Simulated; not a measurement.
## What DFT gives for Ba$_{2}$HN

```
CELL_PARAMETERS angstrom
4.08310 0.00000 0.00000
-2.04155 3.53607 0.00000
0.00000 -2.35738 6.92788
ATOMIC_POSITIONS crystal
N 0.50000 0.00000 0.50000
Ba 0.24004 0.48008 0.72012
Ba 0.75996 0.51992 0.27988
H 0.00000 0.00000 0.00000
```

Single point with r2SCAN, no spin polarisation. Cutoff 500 eV, PAW datasets, 8×8×8 Γ-centred k mesh, fermi-dirac filling (width 0.0871 eV).

Charges: Bader charges in e: Ba +1.32, H -0.78, N -1.85. In the mean Ba gives up most and N takes most.
Forces: The largest is on Ba2 (and as large on other atoms): 0.35 eV/Å, components (0.00, 0.00, -0.35). It makes 57° with the line to a nearest neighbour, N1 at 2.81 Å.
Electronic structure: The gap is 1.38 eV, indirect (the least direct gap found is 1.62 eV).
Contacts: N–Ba at 2.81 Å: least valence density 0.22 e/Å³ and ELF 0.14 there, a closed-shell (ionic or weak) contact. Ba–H at 3.05 Å: least valence density 0.08 e/Å³ and ELF 0.08 there, a closed-shell (ionic or weak) contact. Both are smooth PAW fields, read partly inside the augmentation spheres.

Origin: a database entry at a rescaled volume.

Timing: the run behind this (4 atoms in its input) took 44 s (wall time) on one thread (processor not recorded). The program was a development build.
